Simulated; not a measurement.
Runs of the program on TiAu. Symmetry: P-6m2, No. 187, hexagonal system. Conventional cell: a = 2.986 Å, b = 2.986 Å, c = 4.554 Å, α = 90.00°, β = 90.00°, γ = 120.00°. Around Au (site symmetry -6m2) lie 6 Ti at 2.86 Å and 6 Au at 2.99 Å. Around Ti (site symmetry -6m2) lie 6 Au at 2.86 Å and 6 Ti at 2.99 Å. Measurements of this composition are mostly on another form, of space group No. 51.

```tsv
task	level	cell	k mesh	cutoff (eV)	points for each segment of the path	mesh quality	gap on the mesh (eV)	pressure (GPa)	relaxed volume (Å³/atom)
relaxation of cell and atoms	r2SCAN	relaxed	10 × 10 × 6	500	-	not flagged	none	0.0	17.35
relaxation of cell and atoms	PBEsol	relaxed	10 × 10 × 6	420	-	not flagged	none	0.0	16.52
band structure	PBEsol	as given	10 × 10 × 6	420	14	not flagged	none	(a)	-
band structure	r2SCAN	as given	6 × 6 × 4	500	14	coarse	none	-3.5	-
```

Alike in all rows: potentials or basis built-in PAW; no spin polarisation; smearing fermi-dirac 0.05 eV.

Q: Estimate the missing entries.

A: (a) -7.3.

Caveats: some runs use coarse meshes; the PAW data sets come from PBE, with cores solved anew for the run's functional, which leaves a small shift of forces and pressure; the plane-wave basis is chosen anew once the cell has moved, so the energies of steps on either side of that aren't comparable (some runs).

A k mesh can miss the band edges, and the runs leave out spin-orbit coupling on Au.

A gap of «none» marks a metal or a gap under the smearing width.

Not every run made on this cell is shown here.

Wall times with 2 atoms in the input: r2SCAN band structure, 6.7 s; PBEsol band structure, 7 s; PBEsol cell relaxation, 16 s; r2SCAN cell relaxation, 45 s. They ran on 2 threads of AMD EPYC 7R43 (Zen 3) or Arm Neoverse V1. Launch command: `dft run input.yaml --threads 2 --pin off --max-ram 5632MiB --backend cpu --events-out ev --progress --plain --runs-dir out`. Each time covers all that its run computed. The hosts were shared, so the times are rough. The program was a development build.
